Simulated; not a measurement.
# CsH: the effect of functional

The system is CsH.

```
Cs H
1.0
     0.00000    3.20911    3.20911
     3.20911    0.00000    3.20911
     3.20911    3.20911    0.00000
Cs H
1 1
Cartesian
  0.0000 0.0000 0.0000
  3.2091 3.2091 3.2091
```

The cell isn't the ideal one: volume scaled by 1.02.

Alike in all runs:

| Property | Result |
| --- | --- |
| Program | unnamed code |
| Task | single point |
| Potentials or basis | all-electron LAPW, scalar-relativistic |
| Basis error allowed | 0.001 eV/atom |
| k mesh | 7 × 7 × 7 |
| Occupations | fermi-dirac, width 0.05 eV |
| Spin | no spin polarisation |

Question: One run gave: gap on the mesh 2.43 eV; pressure -0.7 GPa. Which functional did it use?
A. PBEsol
B. r2SCAN
C. LDA

Answer: A.

| functional | cutoff | gap on the mesh (eV) | pressure (GPa) |
| --- | --- | --- | --- |
| LDA | 97 eV (chosen from the basis error) | 2.25 | -1.4 |
| PBEsol | 98 eV (chosen from the basis error) | 2.43 | -0.7 |
| r2SCAN | 98 eV (chosen from the basis error) | 2.93 | -0.2 |

Caveats: spin-orbit coupling is left out, which moves the levels of the heavy elements; an odd mesh through Γ misses points on the zone boundary, where band edges often lie.

Wall times with 2 atoms in the input: LDA single point, 1.9 s; PBEsol single point, 3.1 s; r2SCAN single point, 4 s. They ran on one thread of AMD EPYC 7R43 (Zen 3). This isn't a like-for-like benchmark. The hosts were shared with other jobs. The program was a development build.
